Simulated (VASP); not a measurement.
Crystal: Mn3AgN.

```
Ag Mn N
1.0
     4.01950    0.00000    0.00000
     0.00000    4.01950    0.00000
     0.00000    0.00000    4.01950
Ag Mn N
1 3 1
Direct
  0.00000 0.00000 0.00000
  0.50000 0.50000 0.00000
  0.50000 0.00000 0.50000
  0.00000 0.50000 0.50000
  0.50000 0.50000 0.50000
```

Base run:

```yaml
Program: VASP 6.6.1
Functional: TB-mBJ
Potentials_or_basis: VASP PAW PBE potentials, release 64 (Ag, Mn_pv, N)
Cutoff: 520 eV
k_mesh: 5 × 5 × 5
Occupations: fermi-dirac, width 0.05 eV
Spin: collinear spin, ferromagnetic start
Starting_moments: "[0.0, 4.0, 4.0, 4.0, 0.0] μB"
```

Its results: net moment 10.36 μB per cell.

Problem. The run is repeated on the same cell with these changes: functional from TB-mBJ to revPBE. What comes out?

Solution. Net moment 10.03 μB per cell.

Caveats: only a ferromagnetic start was run, and an antiferromagnetic order may lie lower in energy.

Wall time of the runs with 5 atoms in the input: revPBE band structure, 2 min; TB-mBJ band structure, 3.4 min. They ran on one MPI rank of AMD EPYC 9R45 (Zen 5). The times give a sense of scale, and aren't a controlled comparison. The hosts were shared with other jobs, which can slow a run.
